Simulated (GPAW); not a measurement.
# Zr (P6_3/mmc) in GPAW: a series of runs

Runs on Zr. Level: LDA. Tasks: equation of state, band structure.

All numbers are computed with GPAW 26.7.0; they aren't measurements. Logs are shortened: lines on timing, memory, paths and dates and some standing lists are left out, and cuts for length are marked. The log counts tension as positive stress, the text compression.

## Step 1: Starting point

Symmetry: P6_3/mmc, No. 194, hexagonal system. The conventional cell has a = 3.232 Å, b = 3.232 Å, c = 5.147 Å, α = 90.00°, β = 90.00°, γ = 120.00°. Zr (site symmetry -6m2) has 12 Zr at 3.18 to 3.23 Å as nearest neighbours.

## Step 2: Equation of state, LDA

Input file run.py:

```python
from ase.eos import EquationOfState
from ase.io import Trajectory
from ase.spacegroup import crystal
from ase.units import GPa
from gpaw import GPAW, PW, setup_paths

setup_paths.insert(0, '.')

# Zr 2c
atoms = crystal(['Zr'],
                basis=[[0.6666666667, 0.3333333333, 0.75]],
                spacegroup=194, setting=1,  # P6_3/mmc
                cellpar=[3.232, 3.232, 5.147, 90.0, 90.0, 120.0],
                primitive_cell=True)

traj = Trajectory('eos.traj', 'w')
volumes, energies = [], []
for x in [0.94, 0.96, 0.98, 1.0, 1.02, 1.04, 1.06]:
    a = atoms.copy()
    a.set_cell(atoms.cell * x**(1 / 3), scale_atoms=True)
    calc = GPAW(mode=PW(600),
                xc='LDA',
                kpts={'size': (7, 7, 4), 'gamma': True},
                occupations={'name': 'fermi-dirac', 'width': 0.05},
                nbands=24,
                convergence={'density': 1e-05, 'energy': 1e-05},
                maxiter=150,
                txt=f'eos-{x:.2f}.txt')
    a.calc = calc
    energies.append(a.get_potential_energy(force_consistent=True))
    volumes.append(a.get_volume())
    p = -a.get_stress()[:3].mean() / GPa
    calc.write(f'eos-{x:.2f}.gpw')
    traj.write(a)
    print(f'{x:.2f} {volumes[-1]:10.4f} A^3 {energies[-1]:14.6f} eV {p:9.3f} GPa', flush=True)

v0, e0, B = EquationOfState(volumes, energies, eos='birchmurnaghan').fit()
print(f'V0 = {v0:.4f} A^3, E0 = {e0:.6f} eV, B0 = {B / GPa:.2f} GPa')
```

Potentials or basis: PAW data sets generated in the run's folder for this functional, pw.

Started as:

```console
$ gpaw-setup -f LDA Zr
$ OMP_NUM_THREADS=1 python run.py
```

Standard output:

```text
__  _  _
 | _ |_)|_||  |
 |__||  | ||/\| - 26.7.0

Input parameters:
  mode=PW(ecut=600.0),
  convergence={'density': 1e-05, 'energy': 1e-05},
  kpts=MonkhorstPack(size=(7, 7, 4), gamma=True),
  maxiter=150,
  nbands=24,
  occupations=Occupations(name='fermi-dirac', width=0.05),
  xc=XC(name='LDA')

Diagonalizing LCAO Hamiltonian
Converting LCAO to pw mode

           Zr

        Zr

Atoms  # Å, Bohr magnetons
|   | symbol |         x |        y |        z |    initial magnetic moments |
|---|--------|-----------|----------|----------|-----------------------------|
| 0 |     Zr |  1.583011 | 0.913952 | 3.781447 | ( 0.0000,  0.0000,  0.0000) |
| 1 |     Zr | -0.000000 | 1.827904 | 1.260482 | ( 0.0000,  0.0000,  0.0000) |

Unit cell  # Å
| periodic |         x |        y |        z |  lengths |     angles |
|----------|-----------|----------|----------|----------|------------|
|      yes |  3.166022 | 0.000000 | 0.000000 | 3.166022 |  90.000000 |
|      yes | -1.583011 | 2.741856 | 0.000000 | 3.166022 |  90.000000 |
|      yes |  0.000000 | 0.000000 | 5.041930 | 5.041930 | 120.000000 |

Number of symmetries: 12
Symmetry operations  # r_c * U_cc + t_c -> r_c
|    | kind |            matrix            |
|----|------|------------------------------|
|  0 |  σ   |  1, 1, 0,  0,-1, 0,  0, 0, 1 |
|  1 |  S6  |  1, 1, 0, -1, 0, 0,  0, 0,-1 |
|  2 |  E   |  1, 0, 0,  0, 1, 0,  0, 0, 1 |
|  3 |  C2  |  1, 0, 0, -1,-1, 0,  0, 0,-1 |
|  4 |  C2  |  0, 1, 0,  1, 0, 0,  0, 0,-1 |
|  5 |  C3  |  0, 1, 0, -1,-1, 0,  0, 0, 1 |
|  6 |  S6  |  0,-1, 0,  1, 1, 0,  0, 0,-1 |
|  7 |  σ   |  0,-1, 0, -1, 0, 0,  0, 0, 1 |
|  8 |  σ   | -1, 0, 0,  1, 1, 0,  0, 0, 1 |
|  9 |  i   | -1, 0, 0,  0,-1, 0,  0, 0,-1 |
| 10 |  C3  | -1,-1, 0,  1, 0, 0,  0, 0, 1 |
| 11 |  C2  | -1,-1, 0,  0, 1, 0,  0, 0,-1 |

BZ-sampling:
  Number of BZ points: 196
  Number of IBZ points: 28

  Monkhorst-Pack size: [7, 7, 4]
  Monkhorst-Pack shift: [0.0, 0.0, 0.125]

K-points  # in reciprocal-cell coordinates
|     |                                coordinates |     weight |
|-----|--------------------------------------------|------------|
|   0 | (  0.00000000,   0.00000000,   0.00000000) | 0.00510204 |
|   1 | (  0.00000000,   0.00000000,   0.25000000) | 0.01020408 |
|   2 | (  0.00000000,   0.00000000,   0.50000000) | 0.00510204 |
|   3 | (  0.14285714,   0.00000000,  -0.25000000) | 0.03061224 |
|   4 | (  0.14285714,   0.00000000,   0.00000000) | 0.03061224 |
|   5 | (  0.14285714,   0.00000000,   0.25000000) | 0.03061224 |
|   6 | (  0.14285714,   0.00000000,   0.50000000) | 0.03061224 |
|   7 | (  0.28571429,  -0.14285714,   0.00000000) | 0.03061224 |
|   8 | (  0.28571429,  -0.14285714,   0.25000000) | 0.06122449 |
|   9 | (  0.28571429,  -0.14285714,   0.50000000) | 0.03061224 |
| ... |                                            |            |
|  27 | (  0.42857143,   0.42857143,   0.50000000) | 0.03061224 |

Plane wave coefficients: 1496
Cutoff: 600.0 eV

Spin-components: 1 (collinear spins)
Bands:           24
Projectors:      12
Spin-degeneracy: 2
Datatype:        complex128

Parallelization:
  kpt:    1
  domain: 1
  band:   1

Density:
  Valence electrons: 24.0
  Components: 1
  Grid points: [18 18 30]
  Charge: 0.0  # |e|

Potential:
  Grid points: [18 18 30]

species:
  Zr:
    name:    Zirconium
    Z:       40.0
    valence: 12
    core:    28
    charge:  0.0  # [|e|]
    compensation charges:
      type: gauss
      rc: 0.40  # [Å]
      lmax: 2
    cutoffs:
      filter: 2.39  # [Å]
      core: 1.59  # [Å]
    projectors
    | kind |    occ | energy [eV] | rcut [Å] |
    |------|--------|-------------|----------|
    |   4s |  2.000 |     -54.491 |    1.323 |
    |   5s |  2.000 |      -4.587 |    1.323 |
    |   4p |  6.000 |     -32.510 |    1.334 |
    |   5p |  0.000 |      -1.548 |    1.334 |
    |   4d |  2.000 |      -3.736 |    1.244 |
    |    d |        |      23.475 |    1.244 |

    Using partial waves for Zr as LCAO basis

Reference energy: -195573.125391  # eV

eigensolver:
  PPCG
  Converge bands: occupied
  niter=2

density mixing:
  MSR1-Mixer
  Pratt-step length: 0.05
  Maximum mixing coefficient: 0.75
  Old densities: 10
  SVD Regularization: 0.005
  Good broyden scale: 1.0
  Trust region scale: 1.0
  Backstep threshold: 4.0
  History deletion threshold: 6.0
  Fourier metric: weight=20.0, sigma=0.015

occupation numbers:
  Fermi-Dirac:
    width: 0.0500  # eV

poisson solver:
  ecut: 4800.0  # eV

xc functional:
  name: None

convergence criteria:
- Maximum integral of absolute [dens]ity change: 1e-05 electrons / valence electron
- Maximum [total energy] change in last 3 cyles: 1e-05 eV / valence electron
- Maximum integral of absolute [eigenst]ate change: 4e-08 eV^2 / valence electron
maximum number of iterations: 150

SCF iterations
|iter     | |      energy | eigst |  dens |
|---------|-|-------------|-------|-------|
|iter:   1| |  -16.662435 | +0.24 |       |
|iter:   2| |  -16.622638 | -1.51 | -1.34 |
|iter:   3| |  -16.393250 | -1.53 | -1.37 |
|iter:   4| |  -16.394928 | -2.95 | -1.99 |
|iter:   5| |  -16.396188 | -4.49 | -2.39 |
|iter:   6| |  -16.396194 | -6.06 | -3.69 |
|iter:   7| |  -16.396196c| -7.42c| -4.32 |
|iter:   8| |  -16.396196c| -7.59c| -5.12c|

Converged in 8 steps
Energy contributions relative to reference atoms: (reference = -195573.125391)

Energy contributions:
  Kinetic:           7.011107
  Coulomb:          -6.975359
  Zero:              0.768049
  External:          0.000000
  Xc:              -17.188706
  Entropy:          -0.022576
  Spinorbit:         0.000000
  ----------------------------
  Free energy:     -16.407484
  Extrapolated:    -16.396196

dipole moment: (0.000000, 0.000001, 0.000001)  # |e|*Ang

Fermi level: 9.930
Eigenvalues  # (at kpt = [0.000, 0.000, 0.000])
| band index |      eig [eV] | occ [0-2] |
|------------|---------------|-----------|
|          0 |       -38.701 |     2.000 |
|        ... |               |           |
|          2 |       -17.410 |     2.000 |
|          3 |       -16.342 |     2.000 |
|          4 |       -16.342 |     2.000 |
|          5 |       -16.171 |     2.000 |
|          6 |       -16.170 |     2.000 |
|          7 |       -16.170 |     2.000 |
[... 8 lines left out ...]
|         16 |        12.085 |     0.000 |
|         17 |        12.085 |     0.000 |
|        ... |               |           |
|         23 |        27.300 |     0.000 |

No gap
No difference between direct/indirect transitions

Stress tensor  # eV/Ang^3
|        x |         y |         z |
|----------|-----------|-----------|
| 0.004309 |  0.000000 |  0.000000 |
| 0.000000 |  0.004309 | -0.000000 |
| 0.000000 | -0.000000 |  0.004926 |

# Writing to eos-0.94.gpw (mode='')
```

Run time: 85 s. Hardware: 1 thread of Arm Neoverse V2, shared host; peak memory 0.25 GiB.

What came out:

```
Equilibrium volume                        : 21.77 Å³/atom (rough: see the caveat)
Bulk modulus at fixed shape and positions : 103 GPa (rough)
```

Energy against volume, from the lowest point:
| volume (Å³/atom) | energy (meV/atom) |
| --- | --- |
| 21.884 | 0.00 |
| 22.350 | 4.68 |
| 22.815 | 15.09 |
| 23.281 | 30.77 |
| 23.746 | 51.24 |
| 24.212 | 76.13 |
| 24.678 | 105.00 |

Caveat: the minimum lies near or beyond the end of the volumes run; the cell was scaled at fixed shape and fractional positions, which overstates the stiffness of a crystal with free parameters, most of all of layers and chains.

## Step 3: Band structure, LDA, spin-orbit coupling, no magnetisation

Input file run.py:

```python
import numpy as np
from ase.dft.bandgap import bandgap
from ase.io import read, write
from ase.units import GPa
from gpaw import GPAW, PW
from gpaw.spinorbit import soc_eigenstates

atoms = read('POSCAR')

calc = GPAW(mode=PW(600),
            xc='LDA',
            kpts={'size': (7, 7, 4), 'gamma': True},
            occupations={'name': 'fermi-dirac', 'width': 0.05},
            nbands=24,
            convergence={'density': 1e-05, 'energy': 1e-05},
            maxiter=150,
            txt='gpaw.txt')
atoms.calc = calc
energy = atoms.get_potential_energy()
forces = atoms.get_forces()
stress = atoms.get_stress()
calc.write('gs.gpw')
write('result.traj', atoms)
print(f'Energy: {energy:.6f} eV')
print('Forces (eV/A):')
print(forces.round(4))
print('Stress (GPa):', (stress / GPa).round(3))
print('Fermi level:', round(calc.get_fermi_level(), 4), 'eV')
print(f'Gap: {bandgap(calc)[0]:.4f} eV, direct: {bandgap(calc, direct=True)[0]:.4f} eV')

path = atoms.cell.bandpath('GMKGALHA,LM,KH', npoints=80, eps=1e-4)
bs_calc = calc.fixed_density(kpts=path, symmetry='off', nbands=36,
                             convergence={'bands': 'CBM+6.0', 'eigenstates': 1e-6}, txt='bands.txt')
bs = bs_calc.band_structure()
bs.write('bs.json')
print(f'Gap on the path: {bandgap(bs_calc)[0]:.4f} eV')

soc = soc_eigenstates(bs_calc, theta=90, phi=45)
np.savetxt('soc_bands.dat', soc.eigenvalues(), fmt='%.4f')
mesh = soc_eigenstates('gs.gpw', theta=90, phi=45)
np.savetxt('soc_mesh.dat', mesh.eigenvalues(), fmt='%.4f')
print('Fermi level with spin-orbit coupling:', round(mesh.fermi_level, 4), 'eV')
```

Input file POSCAR:

```
Zr
1.0
    3.2320000000      0.0000000000      0.0000000000
   -1.6160000000      2.7989941050      0.0000000000
    0.0000000000      0.0000000000      5.1470000000
Zr
2
Direct
    0.6666666667      0.3333333333      0.7500000000
    0.3333333333      0.6666666667      0.2500000000
```

Potentials or basis: the program's PAW data sets (release 1.2.1) made for this functional, pw.

Started as:

```console
$ OMP_NUM_THREADS=1 python run.py
```

It took 40 s on 1 thread of Arm Neoverse V2, shared host; peak memory 0.3 GiB.

Results (log left out):

| Item | Value |
| --- | --- |
| Free energy | -16.3460 eV |
| Pressure | -6.4 GPa |
| Band gap along the path | none (metal or under the smearing width) |

Stress tensor (GPa, compression positive):
```
-6.30  0.00  0.00
 0.00 -6.30  0.00
 0.00  0.00 -6.55
```

Levels at the corners of the path, in eV from the Fermi level:
```csv
point,band 22,band 23,band 24,band 25,band 26,band 27
Γ,0.73,0.83,0.83,0.93,0.93,1.19
M,-2.19,-0.22,-0.22,0.44,0.44,0.72
K,-1.35,-1.17,-1.17,0.18,0.18,0.21
Γ,0.73,0.83,0.83,0.93,0.93,1.19
A,-0.01,-0.01,-0.01,0.64,0.64,0.64
L,-1.11,-1.11,-1.11,1.61,1.61,1.61
H,-1.35,-1.28,-1.28,-0.09,-0.09,-0.02
A,-0.01,-0.01,-0.01,0.64,0.64,0.64
L,-1.11,-1.11,-1.11,1.61,1.61,1.61
M,-2.19,-0.22,-0.22,0.44,0.44,0.72
K,-1.35,-1.17,-1.17,0.18,0.18,0.21
H,-1.35,-1.28,-1.28,-0.09,-0.09,-0.02
```

Caveat: spin-orbit coupling was added after a scalar SCF, so levels and gaps hold it while energy, forces, pressure and moments don't; this program's spin-orbit splittings come out too wide for heavy elements.

## Step 4: Equation of state, LDA

Input file run.py:

```python
from ase.eos import EquationOfState
from ase.io import Trajectory
from ase.spacegroup import crystal
from ase.units import GPa
from gpaw import GPAW, PW

# Zr 2c
atoms = crystal(['Zr'],
                basis=[[0.6666666667, 0.3333333333, 0.75]],
                spacegroup=194, setting=1,  # P6_3/mmc
                cellpar=[3.232, 3.232, 5.147, 90.0, 90.0, 120.0],
                primitive_cell=True)

traj = Trajectory('eos.traj', 'w')
volumes, energies = [], []
for x in [0.94, 0.96, 0.98, 1.0, 1.02, 1.04, 1.06]:
    a = atoms.copy()
    a.set_cell(atoms.cell * x**(1 / 3), scale_atoms=True)
    calc = GPAW(mode=PW(1600),
                xc='LDA',
                kpts={'size': (7, 7, 4), 'gamma': True},
                occupations={'name': 'fermi-dirac', 'width': 0.05},
                setups='hgh',
                nbands=-12,
                convergence={'density': 1e-05, 'energy': 1e-05},
                maxiter=150,
                txt=f'eos-{x:.2f}.txt')
    a.calc = calc
    energies.append(a.get_potential_energy(force_consistent=True))
    volumes.append(a.get_volume())
    p = -a.get_stress()[:3].mean() / GPa
    calc.write(f'eos-{x:.2f}.gpw')
    traj.write(a)
    print(f'{x:.2f} {volumes[-1]:10.4f} A^3 {energies[-1]:14.6f} eV {p:9.3f} GPa', flush=True)

v0, e0, B = EquationOfState(volumes, energies, eos='birchmurnaghan').fit()
print(f'V0 = {v0:.4f} A^3, E0 = {e0:.6f} eV, B0 = {B / GPa:.2f} GPa')
```

Potentials or basis: HGH pseudopotentials, pw.

Started as:

```console
$ OMP_NUM_THREADS=1 python run.py
```

Wall time 4 min (1 thread of Arm Neoverse V2, shared host); peak memory 0.4 GiB.

Results (log left out):

* Equilibrium volume: 21.22 Å³/atom (rough: see the caveat)
* Bulk modulus at fixed shape and positions: 101 GPa (rough)

Energy against volume, from the lowest point:
```csv
volume (Å³/atom),energy (meV/atom)
21.884,0.00
22.350,11.36
22.815,27.88
23.281,49.11
23.746,74.63
24.212,104.07
24.678,137.06
```

Caveat: the minimum lies near or beyond the end of the volumes run; the cell was scaled at fixed shape and fractional positions, which overstates the stiffness of a crystal with free parameters, most of all of layers and chains; HGH potentials are hard and often keep d shells in the core, so these values are rough.
